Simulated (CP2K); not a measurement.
Crystal: SnS.

```
CELL_PARAMETERS angstrom
11.20000 0.00000 0.00000
0.00000 3.98700 0.00000
0.00000 0.00000 4.33400
ATOMIC_POSITIONS crystal
Sn 0.88060 0.75000 0.88020
Sn 0.61940 0.25000 0.38020
Sn 0.38060 0.75000 0.61980
Sn 0.11940 0.25000 0.11980
S 0.14920 0.75000 0.52070
S 0.35080 0.25000 0.02070
S 0.64920 0.75000 0.97930
S 0.85080 0.25000 0.47930
```

Base run:

```yaml
Program: CP2K 2026.2
Functional: LDA
Potentials_or_basis: POTENTIAL_UZH Sn GTH-PBE-q4, S GTH-PBE-q6; DZVP-MOLOPT-PBE-GTH basis
Density_cutoff: 9184 eV
k_mesh: 2 × 5 × 5
Occupations: fermi-dirac, width 0.05 eV
Spin: no spin polarisation
```

Its results: band gap on the k mesh 0.89 eV, indirect (least direct gap 1.23 eV); pressure 2.0 GPa; largest force 0.397 eV/Å.

The run is repeated on the same cell with these changes: functional from LDA to revPBE. What comes out?

Band gap on the k mesh 1.00 eV, indirect (least direct gap 1.35 eV); pressure 4.4 GPa; largest force 0.268 eV/Å.

revPBE binds less tightly than LDA, so the same cell stands under more pressure.

Caveats: the potentials were made for another functional, which shifts forces and pressure; spin-orbit coupling is left out, which moves the levels of the heavy elements; the mesh misses the band edges, which the band path finds closer together; the basis of atomic orbitals isn't converged, which shifts pressures, moduli and gaps.

Wall time of the runs with 8 atoms in the input: LDA band structure, 27 s; revPBE band structure, 32 s. They ran on one thread of Arm Neoverse V1. Launch command: `OMP_NUM_THREADS=1 cp2k.psmp -i sns_bands.inp -o sns_bands.out`. Each time covers all that its run computed. The hosts were shared with other jobs, which can slow a run.
